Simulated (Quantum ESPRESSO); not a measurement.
# WO3 (Pm-3m) in Quantum ESPRESSO: reference runs

How does WO3 come out in PBEsol? The cell is run as given, then over a range of volumes.

All numbers are computed with Quantum ESPRESSO 7.5; they aren't measurements. Logs are shortened: lines on timing, memory, paths and dates and some standing lists are left out, and cuts for length are marked.

## 1. Starting point

The structure is cubic, space group Pm-3m (No. 221). Conventional cell: a = 3.806 Å, b = 3.806 Å, c = 3.806 Å, α = 90.00°, β = 90.00°, γ = 90.00°. Around W (site symmetry m-3m) lie 6 O at 1.90 Å. O (site symmetry 4/mmm) has 2 W at 1.90 Å as nearest neighbours.

The cell comes from a database or a generator and needn't be the stable form of this composition.

## 2. Single point, PBEsol

pw.in

```
&CONTROL
  calculation = 'scf'
  prefix = 'pwscf'
  outdir = './tmp'
  pseudo_dir = './pseudo'
  tprnfor = .true.
  tstress = .true.
  disk_io = 'low'
/
&SYSTEM
  ibrav = 0
  nat = 4
  ntyp = 2
  ecutwfc = 56
  ecutrho = 448
  nbnd = 24
  occupations = 'smearing'
  smearing = 'fd'
  degauss = 0.00367493
/
&ELECTRONS
  conv_thr = 8d-10
  electron_maxstep = 120
  mixing_beta = 0.5
/
ATOMIC_SPECIES
W    183.8400 w_pbesol_v1.2.uspp.F.UPF
O     15.9990 o_pbesol_v1.2.uspp.F.UPF
CELL_PARAMETERS angstrom
   3.8062047500    0.0000000000    0.0000000000
   0.0000000000    3.8062047500    0.0000000000
   0.0000000000    0.0000000000    3.8062047500
ATOMIC_POSITIONS crystal
W      0.0000000000    0.0000000000    0.0000000000
O      0.5000000000    0.0000000000    0.0000000000
O      0.0000000000    0.5000000000    0.0000000000
O      0.0000000000    0.0000000000    0.5000000000
K_POINTS automatic
7 7 7 0 0 0
```

pp_density.in

```
&INPUTPP
  prefix = 'pwscf'
  outdir = './tmp'
  filplot = 'density.dat'
  plot_num = 0
/
&PLOT
  nfile = 1
  filepp(1) = 'density.dat'
  iflag = 3
  output_format = 6
  fileout = 'density.cube'
/
```

pp_potential.in

```
&INPUTPP
  prefix = 'pwscf'
  outdir = './tmp'
  filplot = 'potential.dat'
  plot_num = 11
/
&PLOT
  nfile = 1
  filepp(1) = 'potential.dat'
  iflag = 3
  output_format = 6
  fileout = 'potential.cube'
/
```

Potentials or basis: GBRV 1.5 PBEsol.

Command:

```bash
> OMP_NUM_THREADS=1 mpirun -n 2 pw.x -nk 2 -in pw.in > pw.out
> OMP_NUM_THREADS=1 mpirun -n 1 pp.x -in pp_density.in > pp_density.out
> OMP_NUM_THREADS=1 mpirun -n 1 pp.x -in pp_potential.in > pp_potential.out
```

pw.out:

```text
This program is part of the open-source Quantum ESPRESSO suite
     for quantum simulation of materials; please cite
         "P. Giannozzi et al., J. Phys.:Condens. Matter 21 395502 (2009);
         "P. Giannozzi et al., J. Phys.:Condens. Matter 29 465901 (2017);
         "P. Giannozzi et al., J. Chem. Phys. 152 154105 (2020);
     in publications or presentations arising from this work. More details at

     Message from routine setup:
     using ibrav=0 with symmetry is DISCOURAGED, use correct ibrav instead

     K-points division:     npool     =       2
     Subspace diagonalization in iterative solution of the eigenvalue problem:
     a serial algorithm will be used

     G-vector sticks info
     --------------------
     sticks:   dense  smooth     PW     G-vecs:    dense   smooth      PW
     Sum        1861     933    277                59757    21079    3407

     Using Slab Decomposition

     bravais-lattice index     =            0
     lattice parameter (alat)  =       7.1927  a.u.
     unit-cell volume          =     372.1115 (a.u.)^3
     number of atoms/cell      =            4
     number of atomic types    =            2
     number of electrons       =        32.00
     number of Kohn-Sham states=           24
     kinetic-energy cutoff     =      56.0000  Ry
     charge density cutoff     =     448.0000  Ry
     scf convergence threshold =      8.0E-10
     mixing beta               =       0.5000
     number of iterations used =            8  plain     mixing
     Exchange-correlation= SLA  PW   PSX  PSC
                           (   1   4  10   8   0   0   0)

     celldm(1)=   7.192685  celldm(2)=   0.000000  celldm(3)=   0.000000
     celldm(4)=   0.000000  celldm(5)=   0.000000  celldm(6)=   0.000000

     crystal axes: (cart. coord. in units of alat)
               a(1) = (   1.000000   0.000000   0.000000 )
               a(2) = (   0.000000   1.000000   0.000000 )
               a(3) = (   0.000000   0.000000   1.000000 )

     reciprocal axes: (cart. coord. in units 2 pi/alat)
               b(1) = (  1.000000  0.000000  0.000000 )
               b(2) = (  0.000000  1.000000  0.000000 )
               b(3) = (  0.000000  0.000000  1.000000 )

     PseudoPot. # 1 for W  read from file:
     w_pbesol_v1.2.uspp.F.UPF
     Pseudo is Ultrasoft + core correction, Zval = 14.0
     Generated by new atomic code, or converted to UPF format
     Using radial grid of  923 points,  8 beta functions with:
                l(1) =   0
                l(2) =   0
                l(3) =   0
                l(4) =   1
                l(5) =   1
                l(6) =   2
                l(7) =   2
                l(8) =   3
     Q(r) pseudized with  6 coefficients,  rinner =    1.350   1.350   1.350
                                                       1.350   1.350   1.350
                                                       1.350

     PseudoPot. # 2 for O  read from file:
     o_pbesol_v1.2.uspp.F.UPF
     Pseudo is Ultrasoft + core correction, Zval =  6.0
     Generated by new atomic code, or converted to UPF format
     Using radial grid of  737 points,  5 beta functions with:
                l(1) =   0
                l(2) =   0
                l(3) =   1
                l(4) =   1
                l(5) =   2
     Q(r) pseudized with  8 coefficients,  rinner =    0.900   0.900   0.900
                                                       0.900   0.900

     atomic species   valence    mass     pseudopotential
     W                14.00   183.84000     W ( 1.00)
     O                 6.00    15.99900     O ( 1.00)

     48 Sym. Ops., with inversion, found

   Cartesian axes

     site n.     atom                  positions (alat units)
         1        W      tau(   1) = (   0.0000000   0.0000000   0.0000000  )
         2        O      tau(   2) = (   0.5000000   0.0000000   0.0000000  )
         3        O      tau(   3) = (   0.0000000   0.5000000   0.0000000  )
         4        O      tau(   4) = (   0.0000000   0.0000000   0.5000000  )

     number of k points=    20  Fermi-Dirac smearing, width (Ry)=  0.0037
                       cart. coord. in units 2pi/alat
        k(    1) = (   0.0000000   0.0000000   0.0000000), wk =   0.0058309
        k(    2) = (   0.0000000   0.0000000   0.1428571), wk =   0.0349854
        k(    3) = (   0.0000000   0.0000000   0.2857143), wk =   0.0349854
        k(    4) = (   0.0000000   0.0000000   0.4285714), wk =   0.0349854
        k(    5) = (   0.0000000   0.1428571   0.1428571), wk =   0.0699708
        k(    6) = (   0.0000000   0.1428571   0.2857143), wk =   0.1399417
[... 12 lines left out ...]
        k(   19) = (   0.2857143   0.4285714   0.4285714), wk =   0.1399417
        k(   20) = (   0.4285714   0.4285714   0.4285714), wk =   0.0466472

     Dense  grid:    59757 G-vectors     FFT dimensions: (  50,  50,  50)

     Smooth grid:    21079 G-vectors     FFT dimensions: (  36,  36,  36)

     Initial potential from superposition of free atoms

     starting charge      31.8997, renormalised to      32.0000

     negative rho (up, down):  6.435E-02 0.000E+00
     Starting wfcs are   25 randomized atomic wfcs

     Self-consistent Calculation

     iteration #  1     ecut=    56.00 Ry     beta= 0.50
     Davidson diagonalization with overlap
     ethr =  1.00E-02,  avg # of iterations =  4.8

     negative rho (up, down):  6.424E-02 0.000E+00

     total energy              =    -255.24174375 Ry
     estimated scf accuracy    <       1.71226343 Ry

     iteration #  2     ecut=    56.00 Ry     beta= 0.50
     Davidson diagonalization with overlap
     ethr =  5.35E-03,  avg # of iterations =  2.0
[... 87 lines left out ...]
     iteration # 12     ecut=    56.00 Ry     beta= 0.50
     Davidson diagonalization with overlap
     ethr =  2.34E-11,  avg # of iterations =  2.0

     negative rho (up, down):  6.736E-02 0.000E+00

     End of self-consistent calculation

          k = 0.0000 0.0000 0.0000 (  2601 PWs)   bands (ev):

   -68.7459 -32.9725 -32.9725 -32.9725 -12.3701 -11.5535 -11.5535   2.8568
     2.8568   2.8568   4.7967   4.7967   4.7967   4.9460   4.9460   4.9460
     6.5653   6.5653   6.5653  11.6325  11.6325  12.7387  20.2479  20.2507

          k = 0.0000 0.0000 0.1429 (  2633 PWs)   bands (ev):

   -68.7459 -32.9860 -32.9718 -32.9718 -12.2745 -11.5494 -11.4024   2.1899
     2.8204   2.8204   4.1943   4.1943   4.3578   4.7386   4.9013   4.9013
     6.5757   7.4983   7.4983  11.6349  12.5663  13.1640  19.5802  20.5500
[... 103 lines left out ...]
          k = 0.4286 0.4286 0.4286 (  2608 PWs)   bands (ev):

   -68.7462 -33.0321 -33.0320 -33.0320 -10.3603 -10.3064 -10.3064  -0.9779
    -0.9779  -0.4353   0.6434   0.6652   0.6652   5.8782   5.8782   5.9162
    11.2500  11.3048  11.3048  15.2642  18.2120  18.2120  19.1028  19.7213

     the Fermi energy is     6.2752 ev

!    total energy              =    -255.92063729 Ry
     estimated scf accuracy    <          3.6E-10 Ry
     smearing contrib. (-TS)   =      -0.00001332 Ry
     internal energy E=F+TS    =    -255.92062397 Ry

     The total energy is F=E-TS. E is the sum of the following terms:
     one-electron contribution =    -122.94030839 Ry
     hartree contribution      =      73.56248803 Ry
     xc contribution           =     -62.40844615 Ry
     ewald contribution        =    -144.13435746 Ry

     convergence has been achieved in  12 iterations

     negative rho (up, down):  6.736E-02 0.000E+00

     Forces acting on atoms (cartesian axes, Ry/au):

     atom    1 type  1   force =     0.00000000    0.00000000    0.00000000
     atom    2 type  2   force =     0.00000000    0.00000000    0.00000000
     atom    3 type  2   force =     0.00000000    0.00000000    0.00000000
     atom    4 type  2   force =     0.00000000    0.00000000    0.00000000

     Total force =     0.000000     Total SCF correction =     0.000000

     Computing stress (Cartesian axis) and pressure

     negative rho (up, down):  6.736E-02 0.000E+00
          total   stress  (Ry/bohr**3)                   (kbar)     P=        5.46
   0.00003710   0.00000000   0.00000000            5.46        0.00        0.00
   0.00000000   0.00003710   0.00000000            0.00        5.46        0.00
   0.00000000   0.00000000   0.00003710            0.00        0.00        5.46

=------------------------------------------------------------------------------=
   JOB DONE.
=------------------------------------------------------------------------------=
```

pp_potential.out:

```text
This program is part of the open-source Quantum ESPRESSO suite
     for quantum simulation of materials; please cite
         "P. Giannozzi et al., J. Phys.:Condens. Matter 21 395502 (2009);
         "P. Giannozzi et al., J. Phys.:Condens. Matter 29 465901 (2017);
         "P. Giannozzi et al., J. Chem. Phys. 152 154105 (2020);
     in publications or presentations arising from this work. More details at

     IMPORTANT: XC functional enforced from input :
     Exchange-correlation= PBESOL
                           (   1   4  10   8   0   0   0)
     Any further DFT definition will be discarded
     Please, verify this is what you really want

     G-vector sticks info
     --------------------
     sticks:   dense  smooth     PW     G-vecs:    dense   smooth      PW
     Sum        1861     933    277                59757    21079    3407

     Using Slab Decomposition

     negative rho (up, down):  6.736E-02 0.000E+00

     Calling punch_plot, plot_num =  11
     Writing data to file  potential.dat
     Reading data from file  potential.dat

     Writing data to be plotted to file potential.cube
     Plot Type: 3D                     Output format: Gaussian cube

=------------------------------------------------------------------------------=
   JOB DONE.
=------------------------------------------------------------------------------=
```

It took 34 s on 2 MPI ranks of Intel Xeon Platinum 8259CL at 2.50GHz (Skylake/Cascade Lake), shared host; peak memory 0.54 GiB.

Results:

- Free energy: -3481.9777 eV
- Pressure: 0.5 GPa
- Band gap on the k mesh: 0.65 eV, indirect (least direct gap 1.62 eV)

Caveat: spin-orbit coupling is left out, which moves the levels of the heavy elements; an odd mesh through Γ misses points on the zone boundary, where band edges often lie.

## 3. Single point, PBEsol, 12.96 Å³/atom

Changes to pw.in since step 2:

```diff
@@ -5,5 +5,4 @@
   pseudo_dir = './pseudo'
-  tprnfor = .true.
   tstress = .true.
-  disk_io = 'low'
+  disk_io = 'nowf'
 /
@@ -29,5 +28,5 @@
 CELL_PARAMETERS angstrom
-   3.8062047500    0.0000000000    0.0000000000
-   0.0000000000    3.8062047500    0.0000000000
-   0.0000000000    0.0000000000    3.8062047500
+   3.7285053000    0.0000000000    0.0000000000
+   0.0000000000    3.7285053000    0.0000000000
+   0.0000000000    0.0000000000    3.7285053000
 ATOMIC_POSITIONS crystal
```

Potentials or basis: GBRV 1.5 PBEsol.

Command:

```bash
> OMP_NUM_THREADS=1 mpirun -n 2 pw.x -nk 2 -in pw.in > pw.out
```

Wall time 24 s (2 MPI ranks of Intel Xeon Platinum 8259CL at 2.50GHz (Skylake/Cascade Lake), shared host); peak memory 0.52 GiB.

The run converged. Its results:

* Free energy: -3481.7886 eV
* Pressure: 18.4 GPa
* Band gap on the k mesh: 0.74 eV, indirect (least direct gap 1.71 eV)

Caveat: spin-orbit coupling is left out, which moves the levels of the heavy elements; an odd mesh through Γ misses points on the zone boundary, where band edges often lie.

## 4. Single point, PBEsol, 13.23 Å³/atom

Changes to pw.in since step 3:

```diff
@@ -28,5 +28,5 @@
 CELL_PARAMETERS angstrom
-   3.7285053000    0.0000000000    0.0000000000
-   0.0000000000    3.7285053000    0.0000000000
-   0.0000000000    0.0000000000    3.7285053000
+   3.7547632447    0.0000000000    0.0000000000
+   0.0000000000    3.7547632447    0.0000000000
+   0.0000000000    0.0000000000    3.7547632447
 ATOMIC_POSITIONS crystal
```

Command:

```bash
> OMP_NUM_THREADS=1 mpirun -n 2 pw.x -nk 2 -in pw.in > pw.out
```

Wall time 26 s (2 MPI ranks of Intel Xeon Platinum 8259CL at 2.50GHz (Skylake/Cascade Lake), shared host); peak memory 0.52 GiB.

It converged, with:

| Quantity | Value |
| --- | --- |
| Free energy | -3481.8932 eV |
| Pressure | 11.8 GPa |
| Band gap on the k mesh | 0.71 eV, indirect (least direct gap 1.68 eV) |

Caveat: spin-orbit coupling is left out, which moves the levels of the heavy elements; an odd mesh through Γ misses points on the zone boundary, where band edges often lie.

## 5. Single point, PBEsol, 13.51 Å³/atom

Changes to pw.in since step 4:

```diff
@@ -28,5 +28,5 @@
 CELL_PARAMETERS angstrom
-   3.7547632447    0.0000000000    0.0000000000
-   0.0000000000    3.7547632447    0.0000000000
-   0.0000000000    0.0000000000    3.7547632447
+   3.7806589820    0.0000000000    0.0000000000
+   0.0000000000    3.7806589820    0.0000000000
+   0.0000000000    0.0000000000    3.7806589820
 ATOMIC_POSITIONS crystal
```

Command:

```bash
> OMP_NUM_THREADS=1 mpirun -n 2 pw.x -nk 2 -in pw.in > pw.out
```

Run time: 27 s. Hardware: 2 MPI ranks of Intel Xeon Platinum 8259CL at 2.50GHz (Skylake/Cascade Lake), shared host; peak memory 0.54 GiB.

The run converged. Its results:

```yaml
Free_energy: -3481.9548 eV
Pressure: 5.9 GPa
Band_gap_on_the_k_mesh: 0.68 eV, indirect (least direct gap 1.65 eV)
```

Caveat: spin-orbit coupling is left out, which moves the levels of the heavy elements; an odd mesh through Γ misses points on the zone boundary, where band edges often lie.

## 6. Single point, PBEsol, 13.79 Å³/atom

Changes to pw.in since step 5:

```diff
@@ -28,5 +28,5 @@
 CELL_PARAMETERS angstrom
-   3.7806589820    0.0000000000    0.0000000000
-   0.0000000000    3.7806589820    0.0000000000
-   0.0000000000    0.0000000000    3.7806589820
+   3.8062047500    0.0000000000    0.0000000000
+   0.0000000000    3.8062047500    0.0000000000
+   0.0000000000    0.0000000000    3.8062047500
 ATOMIC_POSITIONS crystal
```

Potentials or basis: GBRV 1.5 PBEsol.

Command:

```bash
> OMP_NUM_THREADS=1 mpirun -n 2 pw.x -nk 2 -in pw.in > pw.out
```

It took 25 s on 2 MPI ranks of Intel Xeon Platinum 8259CL at 2.50GHz (Skylake/Cascade Lake), shared host; peak memory 0.54 GiB.

Results (log left out):

| Quantity | Value |
| --- | --- |
| Free energy | -3481.9777 eV |
| Pressure | 0.5 GPa |
| Band gap on the k mesh | 0.65 eV, indirect (least direct gap 1.62 eV) |

Caveat: spin-orbit coupling is left out, which moves the levels of the heavy elements; an odd mesh through Γ misses points on the zone boundary, where band edges often lie.

## 7. Single point, PBEsol, 14.06 Å³/atom

Changes to pw.in since step 6:

```diff
@@ -28,5 +28,5 @@
 CELL_PARAMETERS angstrom
-   3.8062047500    0.0000000000    0.0000000000
-   0.0000000000    3.8062047500    0.0000000000
-   0.0000000000    0.0000000000    3.8062047500
+   3.8314121386    0.0000000000    0.0000000000
+   0.0000000000    3.8314121386    0.0000000000
+   0.0000000000    0.0000000000    3.8314121386
 ATOMIC_POSITIONS crystal
```

Command:

```bash
> OMP_NUM_THREADS=1 mpirun -n 2 pw.x -nk 2 -in pw.in > pw.out
```

It took 29 s on 2 MPI ranks of Intel Xeon Platinum 8259CL at 2.50GHz (Skylake/Cascade Lake), shared host; peak memory 0.56 GiB.

Results (log left out):

| Property | Result |
| --- | --- |
| Free energy | -3481.9659 eV |
| Pressure | -4.2 GPa |
| Band gap on the k mesh | 0.62 eV, indirect (least direct gap 1.59 eV) |

Caveat: spin-orbit coupling is left out, which moves the levels of the heavy elements; an odd mesh through Γ misses points on the zone boundary, where band edges often lie.

## 8. Single point, PBEsol, 14.34 Å³/atom

Changes to pw.in since step 7:

```diff
@@ -28,5 +28,5 @@
 CELL_PARAMETERS angstrom
-   3.8314121386    0.0000000000    0.0000000000
-   0.0000000000    3.8314121386    0.0000000000
-   0.0000000000    0.0000000000    3.8314121386
+   3.8562921353    0.0000000000    0.0000000000
+   0.0000000000    3.8562921353    0.0000000000
+   0.0000000000    0.0000000000    3.8562921353
 ATOMIC_POSITIONS crystal
```

Command:

```bash
> OMP_NUM_THREADS=1 mpirun -n 2 pw.x -nk 2 -in pw.in > pw.out
```

Run time: 31 s. Hardware: 2 MPI ranks of Intel Xeon Platinum 8259CL at 2.50GHz (Skylake/Cascade Lake), shared host; peak memory 0.56 GiB.

Results (log left out):

```yaml
Free_energy: -3481.9232 eV
Pressure: -8.5 GPa
Band_gap_on_the_k_mesh: 0.59 eV, indirect (least direct gap 1.55 eV)
```

Caveat: spin-orbit coupling is left out, which moves the levels of the heavy elements; an odd mesh through Γ misses points on the zone boundary, where band edges often lie.

## 9. Single point, PBEsol, 14.61 Å³/atom

Changes to pw.in since step 8:

```diff
@@ -28,5 +28,5 @@
 CELL_PARAMETERS angstrom
-   3.8562921353    0.0000000000    0.0000000000
-   0.0000000000    3.8562921353    0.0000000000
-   0.0000000000    0.0000000000    3.8562921353
+   3.8808551679    0.0000000000    0.0000000000
+   0.0000000000    3.8808551679    0.0000000000
+   0.0000000000    0.0000000000    3.8808551679
 ATOMIC_POSITIONS crystal
```

Potentials or basis: GBRV 1.5 PBEsol.

Command:

```bash
> OMP_NUM_THREADS=1 mpirun -n 2 pw.x -nk 2 -in pw.in > pw.out
```

Run time: 33 s. Hardware: 2 MPI ranks of Intel Xeon Platinum 8259CL at 2.50GHz (Skylake/Cascade Lake), shared host; peak memory 0.58 GiB.

The run converged. Its results:

```
Free energy            : -3481.8528 eV
Pressure               : -12.3 GPa
Band gap on the k mesh : 0.57 eV, indirect (least direct gap 1.52 eV)
```

Caveat: spin-orbit coupling is left out, which moves the levels of the heavy elements; an odd mesh through Γ misses points on the zone boundary, where band edges often lie.

## 10. Equation of state, PBEsol

Potentials or basis: GBRV 1.5 PBEsol.

This step only gathers the single runs of the series.

Results:

```yaml
Equilibrium_volume: 13.82 Å³/atom
Bulk_modulus: 248 GPa
Pressure_derivative_of_the_bulk_modulus: 4.5
```

Energy against volume, from the lowest point:
```
volume (Å³/atom)  energy (meV/atom)
          12.958              47.27
          13.234              21.11
          13.510               5.71
          13.785               0.00
          14.061               2.93
          14.337              13.61
          14.612              31.22
```
